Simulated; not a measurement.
**Vibrational response of AlCr2B2**

Theory: DFT PBE, scalar-relativistic, plane waves, PAW. Settings: 420 eV plane-wave cutoff, Γ-centred 14×14×12 mesh, Fermi-Dirac smearing of 0.15 eV. No spin polarisation. Phonons by linear response, acoustic sum rule imposed.

Relaxed structure:
```
CELL_PARAMETERS angstrom
1.46133 -5.52021 0.00000
1.46133 5.52021 0.00000
0.00000 0.00000 2.93985
ATOMIC_POSITIONS crystal
Al 0.00000 0.00000 0.50000
Cr 0.35214 0.64786 0.00000
Cr 0.64786 0.35214 0.00000
B 0.20597 0.79403 0.50000
B 0.79403 0.20597 0.50000
```

It was relaxed at this level from a cell as deposited in COD. In a metal, frequencies depend on the k mesh and the smearing, soft modes most.

Optical modes at Γ:
```csv
frequency (THz),degeneracy
8.09,1
8.17,1
8.52,1
8.63,1
10.47,1
11.40,1
15.60,1
16.92,1
17.73,1
17.88,1
20.60,1
26.10,1
```

All 12 optical modes at Γ are real: no displacement of atoms at fixed cell lowers the energy to second order. Strains and modes at other wave vectors aren't tested by this run.

Run time: the PBE phonon run behind this took 12 min of wall time on one thread of Intel Xeon Platinum 8259CL (Skylake/Cascade Lake), with a peak memory of 1.7 GiB. The host was shared, so the time is rough. The program was a development build.
